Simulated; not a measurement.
## Density of states of CaGe

```cif
data_structure
_symmetry_space_group_name_H-M 'Cmcm'
_symmetry_Int_Tables_number 63
_cell_length_a 4.5588
_cell_length_b 10.7745
_cell_length_c 4.0240
_cell_angle_alpha 90.000
_cell_angle_beta 90.000
_cell_angle_gamma 90.000
_cell_volume 197.65
loop_
_atom_site_label
_atom_site_type_symbol
_atom_site_symmetry_multiplicity
_atom_site_Wyckoff_symbol
_atom_site_fract_x
_atom_site_fract_y
_atom_site_fract_z
_atom_site_occupancy
Ca1 Ca 4 c 0.00000 0.36387 0.75000 1
Ge1 Ge 4 c 0.00000 0.07543 0.75000 1
```

The runs use the primitive cell with vectors (2.279, -5.387, 0.000), (2.279, 5.387, 0.000), (0.000, 0.000, 4.024) Å, to which the k mesh refers.

The cell is the one relaxed in the Materials Project (mp-2360), not relaxed further here; entries there can be hypothetical.

The calculation used DFT, r2SCAN, all-electron LAPW, scalar-relativistic.

Sampling and basis: a Γ-centred 9×9×9 k mesh, Fermi–Dirac smearing of 0.05 eV, basis error target 1 meV/atom, no spin polarisation.

States per eV and cell, averaged over 0.6 eV, from -4.6 to 2.4 eV, with energies (bin centres) from the Fermi level; empty bins are left out. 

```tsv
E (eV)	total
-4.4	0.52
-3.8	1.83
-3.2	2.06
-2.6	2.26
-2.0	3.26
-1.4	1.78
-0.8	0.87
-0.2	0.90
0.4	2.19
1.0	2.24
1.6	2.08
2.2	2.24
```

The run behind this (4 atoms in its input) needed 4 min of wall time on one thread (processor not recorded). The command was `dft run input.yaml --threads 1 --pin off --max-ram 4096MiB --backend cpu --events-out ev --progress --plain --runs-dir out`. The program was a development build.
